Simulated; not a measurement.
# AgPt (R-3m): reference runs

Reference runs on AgPt: the cell as given and a disturbed copy.

Everything below comes from runs of the program. Logs are shortened: lines on timing, memory, paths and dates and some standing lists are left out, and cuts for length are marked.

### 1 The crystal as given

The structure is trigonal, space group R-3m (No. 166). The conventional cell has a = 2.795 Å, b = 2.795 Å, c = 14.239 Å, α = 90.00°, β = 90.00°, γ = 120.00°. Around Pt (site symmetry -3m) lie 6 Pt at 2.80 Å and 6 Ag at 2.87 Å. Ag (site symmetry -3m) is surrounded by 6 Ag at 2.80 Å and 6 Pt at 2.87 Å.

The cell comes from a database or a generator and needn't be the stable form of this composition.

### 2 Single point, PBE

input.yaml reads:

```yaml
crystal:
  lattice:
    - [1.3976728764, 0.8069468114, 4.7464981863]
    - [-1.3976728764, 0.8069468114, 4.7464981863]
    - [0.0, -1.6138936228, 4.7464981863]
  atoms:
    - { symbol: Pt, position: [0.5, 0.5, 0.5] }
    - { symbol: Ag, position: [0.0, 0.0, 0.0] }
hamiltonian:
  xc: pbe
  pseudopotentials: { kind: paw }
kpoints:
  mp_grid: { grid: [11, 11, 11] }
scf:
  occupations: { method: fermi_dirac, width: 0.05 }
output:
  forces: true
  stress: true
  eigenvalues: true
```

Potentials or basis: built-in PAW.

Run with:

```console
> dft run input.yaml --threads 2 --pin off --max-ram 5120MiB --backend cpu --events-out ev --progress --plain --runs-dir out
```

Output:

```text
Warning: RAYON_NUM_THREADS=2 ignored (pool sized by the plan → 2); use --threads N
basis.fft_grid_basis auto: the FFT boxes are laid along the combinations [[1, 0, -1], [0, 1, -1], [0, 0, 1]] of the cell's own vectors, 2.795, 2.795 and 5.013 Å long. The dense box has 20×20×36 points. Along the cell's own vectors, as sized, it would have 36×36×36, 3.24 times as many. Of the 12 symmetry operations that the crystal satisfies within crystal.symmetry.tolerance (time reversal apart; of a slab, those that keep its plane) the dense box along the cell's own vectors carries 12, and the one as laid loses 8 of those. basis.fft_grid_basis: typed keeps the cell's own vectors: state it where this run's energies or levels are differenced outside the engine with another run's, or held beside a run that keeps those vectors.
Engine: dft, x86_64-unknown-linux-gnu
Pseudopotentials: kind: paw
Pseudopotential: Pt, paw, valence charge 18, recommended cutoff 420 eV (normal), Pt.paw
Pseudopotential: Ag, paw, valence charge 19, recommended cutoff 420 eV (normal), Ag.paw
Functional definition: PBE
  parameter kappa = 0.804
  parameter beta = 0.06672455060314922
  exchange = pbe_x(kappa = kappa, mu = beta*pi^2/3)
  correlation = pbe_c(beta = beta)
Crystal: 2 atoms, lattice volume = 32.120 Å³
Basis set: ecut = 420 eV, 645 PW (Γ), FFT grids on a1−a3, a2−a3, a3, exchange–correlation on 40×40×72 points (8 copies of the dense FFT grid, shifted against one another)
Bands: 23, of which v1, the nominal top of the filled ones, is band 19 counted from 1 (18 counted from 0)
Symmetry: 12 space group operations
Space group: R-3m (ITA 166), of the structure as read, at distance tolerance 3.2e-5 Å
k-points: 146 of 1331
Non-local potential: Pt, projectors of the file, l = 0: 3, l = 1: 2, l = 2: 2, l = 3: 1
Non-local potential: Ag, projectors of the file, l = 0: 3, l = 1: 2, l = 2: 2, l = 3: 1
PAW form: soft (Blöchl's): semilocal exchange-correlation on the pseudo side does not see the compensation charge
PAW one-centre angular grid: Pt, 590 points (default); XC on 64 Gauss nodes
PAW one-centre angular grid: Ag, 590 points (default); XC on 64 Gauss nodes
Initial density: superposition of atomic densities (neutral atoms: chi_scale 0, normalization atom), corrected by the library's trained network
Initial wavefunctions: pseudopotential atomic-orbital guess
Functional: x = pbe(κ = 0.804, μ = 0.2195149727645171), c = pbe(β = 0.06672455060314922)
SCF iter   1: F=—  HF=-20113.653166 eV  |F-HF|=—  |Δ(HF+E_count)|=         —  Δρ=4.30e-3  dr2=3.09e-3  ethr=1.77e-3  ⟨swp⟩=5.0  Hψ=12878  notcnv=0
preconditioner: auto → Kerker (q_TF=auto, 2.793 Å⁻¹)  [metal: Δε(μ)=0.014 eV  Ē_g=11.167 eV  σ=0.050 eV  W_gap=0.07  n_scr=16 (ndim 8)  ℏωp=30.0 eV  f_vac=0.000  D(μ)=1.51/eV (n_scr^D=16)]
SCF iter   2: F=—  HF=-20113.654221 eV  |F-HF|=—  |Δ(HF+E_count)|=   1.05e-3  Δρ=2.36e-3  dr2=1.11e-3  ethr=8.34e-6  ⟨swp⟩=2.1  Hψ=5837  notcnv=0
SCF iter   3: F=—  HF=-20113.654121 eV  |F-HF|=—  |Δ(HF+E_count)|=   9.97e-5  Δρ=4.43e-4  dr2=1.56e-4  ethr=3.00e-6  ⟨swp⟩=2.4  Hψ=5218  notcnv=0
SCF iter   4: F=—  HF=-20113.654085 eV  |F-HF|=—  |Δ(HF+E_count)|=   3.66e-5  Δρ=2.24e-4  dr2=2.54e-5  ethr=4.22e-7  ⟨swp⟩=1.4  Hψ=4096  notcnv=0
SCF iter   5: F=—  HF=-20113.654070 eV  |F-HF|=—  |Δ(HF+E_count)|=   1.42e-5  Δρ=5.24e-5  dr2=1.07e-6  ethr=6.85e-8  ⟨swp⟩=2.6  Hψ=5071  notcnv=0
SCF iter   6: F=-20113.654070 eV  HF=-20113.654070 eV  |F-HF|=1.96e-8  |Δ(HF+E_count)|=   2.06e-8  Δρ=1.50e-5  dr2=6.43e-8  ethr=2.70e-10  ⟨swp⟩=3.6  Hψ=12484  notcnv=0
SCF 1 converged in 6 iterations: F = -20113.654070 eV  dr2 = 6.43e-8
SCF converged after 6 iterations
Free energy (F): -20113.654070 eV
Harris-Foulkes:  -20113.654070 eV  (|F-HF|=1.96e-8)
Internal energy: -20113.642059 eV  (E = F + TS)
E sigma→0 (E₀):  -20113.648065 eV
Entropy (-TS):   -0.012011 eV (-6.005 meV/atom)
Fermi energy:    19.736689 eV
--- Per-component energies (eV) ---
  E_band       = -364.340872
  E_kinetic    = 1165.508619
  E_local      = -3656.742650  (includes V_loc(G=0)·N_el)
  E_nonlocal   = 280.210204
  E_hartree    = 1542.387482
  E_xc         = -446.912264
  E_vxc        = -538.110071  (∫ρ·V_xc dr)
  E_paw        = -13356.066392  (= ΣΔE_a)
  E_vpaw       = -699.976934  (= ΣTr[D̂ρ^β])
  E_aug_tail   = 0.000515  (compensation charges beyond the density's cutoff)
  E_ewald      = -5642.027574
  E_smearing   = -0.012011  (= −TS)
  E_closure    = -0.000000  (closes the sum)
  Σ components = -20113.654070   (vs F -20113.654070, Δ=0.00e0)
--- Forces (eV/Å), atoms counted from 1 ---
  atom   1  Pt    -0.00000000     0.00000000    -0.00000000
  atom   2  Ag     0.00000000     0.00000000    -0.00000000
  max |Σ_I F_I| component: 6.06e-28 eV/Å
--- Stress (GPa, compression-positive) ---
        4.513751       0.000000       0.000000
        0.000000       4.513751      -0.000000
        0.000000      -0.000000       2.980160
  P = ⅓ Tr σ = 4.0026 GPa (40.026 kbar)
--- Band table (eV; the first three rows and the last of 146) ---
  k-point 0: bands = ["-78.0595", "-71.8651", "-35.3277", "-35.2686", "-35.2686", "-32.1946", "-32.1946", "-32.1421", "11.1564", "13.4134", "15.3066", "15.3066", "15.7425", "16.1260", "16.1260", "17.3886", "17.3886", "19.3694", "19.3694", "19.4578", "24.3939", "35.0217", "35.5639"]
  k-point 1: bands = ["-78.0580", "-71.8636", "-35.3255", "-35.2833", "-35.2723", "-32.2212", "-32.2012", "-32.1392", "11.4395", "13.6141", "15.2186", "15.4422", "15.8397", "15.9530", "16.1725", "17.1979", "17.5298", "18.2295", "19.2960", "20.8724", "24.4554", "35.2942", "35.8098"]
  k-point 2: bands = ["-78.0538", "-71.8596", "-35.3226", "-35.3198", "-35.2821", "-32.2922", "-32.2188", "-32.1315", "12.2263", "14.0896", "15.0663", "15.4935", "15.8187", "16.0505", "16.2433", "16.8658", "17.4175", "18.0022", "19.0992", "22.2872", "24.8736", "33.8282", "36.2711"]
  k-point 145: bands = ["-78.0580", "-71.8636", "-35.3219", "-35.2833", "-35.2722", "-32.2212", "-32.2013", "-32.1444", "12.5889", "13.5475", "15.2553", "15.2842", "15.5244", "15.9090", "16.5326", "16.8501", "17.1136", "17.1842", "19.0328", "19.1302", "31.2342", "32.3758", "36.1124"]
```

Run time: 2.2 s. Hardware: 2 threads of AMD EPYC 7B13 (Zen 3), shared host; peak memory 0.44 GiB.

Results:

```
Free energy            : -20113.6541 eV
Pressure               : 4.0 GPa
Band gap on the k mesh : none (metal or under the smearing width)
```

The run has no spin-orbit coupling, so splittings on Pt are missing.

### 3 Single point, PBE (atoms moved at random, drawn with an rms of 0.05 Å)

input.yaml, as its differences from that of step 2:

```diff
@@ -6,4 +6,4 @@
   atoms:
-    - { symbol: Pt, position: [0.5, 0.5, 0.5] }
-    - { symbol: Ag, position: [0.0, 0.0, 0.0] }
+    - { symbol: Pt, position: [0.504336, 0.515436, 0.487394] }
+    - { symbol: Ag, position: [-0.003564, 0.002214, -0.001595] }
 hamiltonian:
```

Potentials or basis: built-in PAW.

Run with:

```console
> dft run input.yaml --threads 2 --pin off --max-ram 5120MiB --backend cpu --events-out ev --progress --plain --runs-dir out
```

It took 13 s on 2 threads of AMD EPYC 7B13 (Zen 3), shared host; peak memory 0.77 GiB.

It converged, with:

| Quantity | Value |
| --- | --- |
| Free energy | -20113.6430 eV |
| Pressure | 4.3 GPa |
| Largest force | 0.427 eV/Å |
| Band gap on the k mesh | none (metal or under the smearing width) |

Forces on the atoms (eV/Å):
```
Pt   0.011 -0.052 -0.424
Ag  -0.011  0.052  0.424
```

Stress tensor (GPa, compression positive):
```
 4.61  0.01 -0.01
 0.01  4.72  0.12
-0.01  0.12  3.43
```

Levels at points of the mesh, in eV from the Fermi level:
```tsv
k point	band 15	band 16	band 17	band 18	band 19	band 20	band 21	band 22
(0.00, 0.00, 0.00)	-3.62	-2.35	-2.34	-0.37	-0.37	-0.27	4.65	15.29
```
